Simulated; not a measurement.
**AlGaAs2 (R3m): how far a G0W0 gap depends on its settings**

How well converged is a G0W0 gap of AlGaAs2 built on the database structure prototype?

Code: an electronic-structure code. G0W0, plane waves. Spin-unpolarised throughout; all numbers are computed.

## (1) The cell

The cell was relaxed beforehand with r2SCAN.

Space group R3m (No. 160), trigonal; conventional cell a = 4.013 Å, c = 19.639 Å, 22.83 Å³ an atom. Near Al stand 4 As at 2.45–2.46 Å; near Ga stand 4 As at 2.46 Å; near As stand 1 Al at 2.46 Å and 3 Ga at 2.46 Å; near As stand 3 Al at 2.45 Å and 1 Ga at 2.46 Å.

As a file:

```cif
data_structure
_symmetry_space_group_name_H-M 'R3m:H'
_symmetry_Int_Tables_number 160
_cell_length_a 4.0131
_cell_length_b 4.0131
_cell_length_c 19.6386
_cell_angle_alpha 90.000
_cell_angle_beta 90.000
_cell_angle_gamma 120.000
_cell_volume 273.91
loop_
_atom_site_label
_atom_site_type_symbol
_atom_site_symmetry_multiplicity
_atom_site_Wyckoff_symbol
_atom_site_fract_x
_atom_site_fract_y
_atom_site_fract_z
_atom_site_occupancy
Al1 Al 3 a 0.66667 0.33333 0.33300 1
Ga1 Ga 3 a 0.33333 0.66667 0.16685 1
As1 As 3 a 0.00000 0.00000 0.12486 1
As2 As 3 a 0.33333 0.66667 0.29195 1
```

## (2) 148 empty bands, 80 eV

input.yaml

```yaml
crystal:
  lattice:
    - [2.0065680416, 1.1584925988, 6.5461903534]
    - [-2.0065680416, 1.1584925988, 6.5461903534]
    - [0.0, -2.316985198, 6.5461903534]
  atoms:
    - { symbol: Al, position: [0.9996710076, 0.9996710076, 0.9996710076] }
    - { symbol: Ga, position: [0.5001871399, 0.5001871399, 0.5001871399] }
    - { symbol: As, position: [0.1248638769, 0.1248638769, 0.1248638769] }
    - { symbol: As, position: [0.6252789755, 0.6252789755, 0.6252789755] }
kpoints:
  mp_grid: { grid: [4, 4, 4] }
hamiltonian:
  xc: r2scan
scf:
  occupations: { method: fixed }
gw:
  n_empty_bands: 148
  ecut_chi: 80
  qp_bands: [v2, c2]
  qp_kpoints: band_edges
  screening: { model: contour_deformation }
```

On the command line:

```
dft run input.yaml --threads 2 --pin off --max-ram 3686MiB --backend cpu --events-out ev --progress --plain --runs-dir out
```

The program printed (excerpt; [...] marks lines left out):

```text
Warning: RAYON_NUM_THREADS=2 ignored (pool sized by the plan → 2); use --threads N
[...]
Pseudopotentials: kind: paw
Pseudopotential: Al, paw, valence charge 3, recommended cutoff 500 eV (meta_gga), Al.paw
Pseudopotential: Ga, paw, valence charge 13, recommended cutoff 500 eV (meta_gga), Ga.paw
Pseudopotential: As, paw, valence charge 15, recommended cutoff 500 eV (meta_gga), As.paw
Functional definition: r2SCAN
[...]
Crystal: 4 atoms, lattice volume = 91.303 Å³
Basis set: ecut = 500 eV, 2345 PW (Γ), exchange–correlation on 216×216×216 points (64 copies of the dense FFT grid, shifted against one another)
Bands: 28, of which v1, the nominal top of the filled ones, is band 23 counted from 1 (22 counted from 0)
Symmetry: 6 space group operations
Space group: R3m (ITA 160), of the structure as read, at distance tolerance 4.5e-5 Å
k-points: 13 of 64 (time reversal used)
[...]
SCF iter   1: F=—  HF=-14061.828942 eV  |F-HF|=—  |Δ(HF+E_count)|=         —  Δρ=6.66e-3  dr2=3.03e-2  dr2_τ=1.38e-2  ethr=1.77e-3  ⟨swp⟩=5.0  Hψ=1323  notcnv=0  defer=39
[...]
SCF iter   8: F=-14061.859112 eV  HF=-14061.859112 eV  |F-HF|=2.26e-9  |Δ(HF+E_count)|=   7.03e-8  Δρ=2.98e-6  dr2=1.05e-8  dr2_τ=1.38e-10  ethr=2.17e-10  ⟨swp⟩=8.5  Hψ=1590  notcnv=0
[...]
NSCF: frozen V_eff on 13 k-points
G₀W₀ screening: q 1/13
G₀W₀ screening: q 2/13 (q-point 5)
G₀W₀ screening: q 3/13 (q-point 2)
G₀W₀ screening: q 4/13
G₀W₀ screening: q 5/13 (q-point 6)
[...]
     3    23      6.3740   -15.9528     1.3907   -14.3739  0.7751     6.1852     6.1857  root
     3    24      9.2342    -8.8663    -3.6604   -12.8402  0.7877     9.5493     9.5478  root
     3    25      9.8575    -6.6565    -3.8304   -10.5838  0.7869     9.9545     9.9543  root
     6    22      5.9487   -16.1520     1.7145   -14.2021  0.7693     5.7124     5.7133  root
     6    23      5.9529   -15.9093     1.5451   -14.1578  0.7714     5.7458     5.7465  root
     6    24      8.6145    -8.0710    -3.4795   -11.7708  0.7921     8.8356     8.8349  root
     6    25      8.7744    -6.6488    -3.6025   -10.3183  0.7942     8.8414     8.8413  root
     7    22      6.7797   -16.4891     1.4824   -14.8153  0.7754     6.5877     6.5883  root
     7    23      6.7797   -16.4891     1.4824   -14.8153  0.7754     6.5877     6.5883  root
     7    24      8.7902    -9.6235    -3.6697   -13.6726  0.7862     9.1719     9.1696  root
     7    25      9.8494    -8.4926    -3.8971   -12.6464  0.7821    10.1072    10.1061  root
    11    22      5.0655   -15.5823     1.8677   -13.4592  0.7608     4.8088     4.8100  root
    11    23      5.1248   -15.6440     1.8294   -13.5560  0.7622     4.8650     4.8662  root
    11    24      9.4269    -7.2590    -3.6263   -11.0523  0.7904     9.5943     9.5939  root
    11    25      9.9528    -6.5735    -3.7408   -10.3752  0.7900    10.0138    10.0137  root
    12    22      6.5204   -16.5170     1.5458   -14.7809  0.7729     6.3295     6.3301  root
    12    23      6.5204   -16.5170     1.5458   -14.7809  0.7729     6.3295     6.3301  root
    12    24      8.9909    -9.4726    -3.7885   -13.6625  0.7850     9.3949     9.3923  root
    12    25      9.8026    -7.7009    -3.9072   -11.8094  0.7832    10.0046    10.0040  root
```

Wall time 2.9 min (2 threads of Arm Neoverse V1, shared host); peak memory 1 GiB.

On its 4×4×4 mesh the gap goes from 1.34 eV (r2SCAN) to 1.96 eV, a shift of +0.62 eV, with 148 empty bands and a screening cutoff of 80 eV. The renormalisation factors Z of the two edge bands lie between 0.76 and 0.79.

## (3) 343 empty bands, 140 eV

input.yaml, as its differences from that of step 2:

```diff
@@ -17,4 +17,4 @@
 gw:
-  n_empty_bands: 148
-  ecut_chi: 80
+  n_empty_bands: 343
+  ecut_chi: 140
   qp_bands: [v2, c2]
```

On the command line:

```
dft run input.yaml --threads 2 --pin off --max-ram 3686MiB --backend cpu --events-out ev --progress --plain --runs-dir out
```

The program printed (excerpt; [...] marks lines left out):

```text
Warning: RAYON_NUM_THREADS=2 ignored (pool sized by the plan → 2); use --threads N
[...]
[... 5 set-up lines as earlier in the session ...]
[...]
Crystal: 4 atoms, lattice volume = 91.303 Å³
Basis set: ecut = 500 eV, 2345 PW (Γ), exchange–correlation on 216×216×216 points (64 copies of the dense FFT grid, shifted against one another)
Bands: 28, of which v1, the nominal top of the filled ones, is band 23 counted from 1 (22 counted from 0)
[... 2 set-up lines as earlier in the session ...]
k-points: 13 of 64 (time reversal used)
[...]
     7    22      6.7797   -16.4891     1.2623   -14.8153  0.7747     6.3655     6.3682  root
     7    23      6.7797   -16.4891     1.2623   -14.8153  0.7747     6.3655     6.3682  root
     7    24      8.7902    -9.6235    -3.9020   -13.6726  0.7860     8.9376     8.9373  root
     7    25      9.8494    -8.4926    -4.0764   -12.6464  0.7818     9.9268     9.9267  root
    11    22      5.0655   -15.5823     1.6765   -13.4592  0.7604     4.6147     4.6188  root
    11    23      5.1248   -15.6440     1.6415   -13.5560  0.7617     4.6744     4.6783  root
    11    24      9.4269    -7.2590    -3.7723   -11.0523  0.7903     9.4478     9.4478  root
    11    25      9.9528    -6.5735    -3.8449   -10.3752  0.7900     9.9096     9.9096  root
    12    22      6.5204   -16.5170     1.3356   -14.7809  0.7722     6.1172     6.1199  root
    12    23      6.5204   -16.5170     1.3356   -14.7809  0.7722     6.1172     6.1199  root
    12    24      8.9909    -9.4726    -4.0221   -13.6625  0.7849     9.1590     9.1586  root
    12    25      9.8026    -7.7009    -4.0558   -11.8094  0.7831     9.8554     9.8554  root
```

Run time: 11 min. Hardware: 2 threads of Arm Neoverse V1, shared host; peak memory 1.6 GiB.

With 343 empty bands and 140 eV for the screening, the 4×4×4 mesh shows 1.34 eV for r2SCAN and 1.92 eV for the quasiparticles (+0.58 eV). The renormalisation factors Z of the two edge bands lie between 0.76 and 0.79.

## (4) 630 empty bands, 210 eV

input.yaml, as its differences from that of step 3:

```diff
@@ -17,4 +17,4 @@
 gw:
-  n_empty_bands: 343
-  ecut_chi: 140
+  n_empty_bands: 630
+  ecut_chi: 210
   qp_bands: [v2, c2]
```

On the command line:

```
dft run input.yaml --threads 2 --pin off --max-ram 3686MiB --backend cpu --events-out ev --progress --plain --runs-dir out
```

The program printed:

```text
Warning: RAYON_NUM_THREADS=2 ignored (pool sized by the plan → 2); use --threads N
Engine: dft, aarch64-unknown-linux-gnu
[... 5 set-up lines as earlier in the session ...]
  parameter k0 = 0.174
  parameter k1 = 0.065
  parameter a1 = 4.9479
  exchange = r2scan_x(k0 = k0, k1 = k1, a1 = a1)
  correlation = r2scan_c
Crystal: 4 atoms, lattice volume = 91.303 Å³
Basis set: ecut = 500 eV, 2345 PW (Γ), exchange–correlation on 216×216×216 points (64 copies of the dense FFT grid, shifted against one another)
Bands: 28, of which v1, the nominal top of the filled ones, is band 23 counted from 1 (22 counted from 0)
[... 2 set-up lines as earlier in the session ...]
k-points: 13 of 64 (time reversal used)
Non-local potential: Al, projectors of the file, l = 0: 2, l = 1: 2, l = 2: 1
Non-local potential: Ga, projectors of the file, l = 0: 2, l = 1: 2, l = 2: 3, l = 3: 1
Non-local potential: As, projectors of the file, l = 0: 2, l = 1: 2, l = 2: 3, l = 3: 1
PAW form: soft (Blöchl's): semilocal exchange-correlation on the pseudo side does not see the compensation charge
PAW frozen core: Al, regenerated for the run's functional (the file was generated under x = pbe(κ = 0.804, μ = 0.2195149727645171), c = pbe(β = 0.06672455060314922))
PAW frozen core: Ga, regenerated for the run's functional (the file was generated under x = pbe(κ = 0.804, μ = 0.2195149727645171), c = pbe(β = 0.06672455060314922))
PAW frozen core: As, regenerated for the run's functional (the file was generated under x = pbe(κ = 0.804, μ = 0.2195149727645171), c = pbe(β = 0.06672455060314922))
PAW one-centre angular grid: Al, 302 points (default); XC on 160 Gauss nodes
PAW one-centre angular grid: Ga, 590 points (default); XC on 160 Gauss nodes
PAW one-centre angular grid: As, 590 points (default); XC on 160 Gauss nodes
Initial density: superposition of atomic densities (neutral atoms: chi_scale 0, normalization atom), corrected by the library's trained network
Initial wavefunctions: pseudopotential atomic-orbital guess
Functional: x = r2scan, c = r2scan; τ floored in thin density (d = 2e-4 eV/Å³)
SCF iter   1: F=—  HF=-14061.828942 eV  |F-HF|=—  |Δ(HF+E_count)|=         —  Δρ=6.66e-3  dr2=3.03e-2  dr2_τ=1.38e-2  ethr=1.77e-3  ⟨swp⟩=5.0  Hψ=1323  notcnv=0  defer=39
preconditioner: auto → Resta (q_TF=auto, 2.434 Å⁻¹)  ε∞=3.2  [insulator: Δε(μ)=1.263 eV  Ē_g=13.368 eV  n_scr=28 (ndim 8)  ℏωp=19.8 eV  f_vac=0.039  ε∞_Penn≈3.2]
SCF iter   2: F=—  HF=-14061.859822 eV  |F-HF|=—  |Δ(HF+E_count)|=   3.09e-2  Δρ=2.43e-3  dr2=6.12e-3  dr2_τ=6.91e-5  ethr=6.59e-5  ⟨swp⟩=2.8  Hψ=809  notcnv=0  defer=39
SCF iter   3: F=—  HF=-14061.859163 eV  |F-HF|=—  |Δ(HF+E_count)|=   6.59e-4  Δρ=1.70e-3  dr2=2.13e-3  dr2_τ=1.67e-5  ethr=1.33e-5  ⟨swp⟩=2.0  Hψ=546  notcnv=0  defer=39
SCF iter   4: F=—  HF=-14061.859124 eV  |F-HF|=—  |Δ(HF+E_count)|=   3.88e-5  Δρ=2.79e-4  dr2=5.40e-5  dr2_τ=1.95e-6  ethr=4.63e-6  ⟨swp⟩=2.1  Hψ=547  notcnv=0  defer=39
SCF iter   5: F=—  HF=-14061.859105 eV  |F-HF|=—  |Δ(HF+E_count)|=   1.97e-5  Δρ=1.39e-4  dr2=1.44e-5  dr2_τ=2.79e-7  ethr=1.17e-7  ⟨swp⟩=2.0  Hψ=654  notcnv=0  defer=35
SCF iter   6: F=—  HF=-14061.859111 eV  |F-HF|=—  |Δ(HF+E_count)|=   6.14e-6  Δρ=3.97e-5  dr2=2.13e-6  dr2_τ=2.17e-8  ethr=3.14e-8  ⟨swp⟩=2.2  Hψ=505  notcnv=0  defer=35
SCF iter   7: F=—  HF=-14061.859111 eV  |F-HF|=—  |Δ(HF+E_count)|=   8.28e-7  Δρ=1.09e-5  dr2=1.81e-7  dr2_τ=7.46e-10  ethr=4.62e-9  ⟨swp⟩=2.0  Hψ=432  notcnv=0  defer=35
SCF iter   8: F=-14061.859112 eV  HF=-14061.859112 eV  |F-HF|=2.26e-9  |Δ(HF+E_count)|=   7.03e-8  Δρ=2.98e-6  dr2=1.05e-8  dr2_τ=1.38e-10  ethr=2.17e-10  ⟨swp⟩=8.5  Hψ=1590  notcnv=0
SCF 1 converged in 8 iterations: F = -14061.859112 eV  dr2 = 1.05e-8
NSCF: frozen V_eff on 13 k-points
G₀W₀ screening: q 1/13
G₀W₀ screening: q 2/13 (q-point 5)
G₀W₀ screening: q 3/13 (q-point 2)
G₀W₀ screening: q 4/13
G₀W₀ screening: q 5/13 (q-point 6)
G₀W₀ screening: q 6/13 (q-point 9)
G₀W₀ screening: q 7/13 (q-point 10)
```

It took 31 min on 2 threads of Arm Neoverse V1, shared host.

The run was cut off at its time limit, and its values are not used.

(Continued in part 2 of 2.)
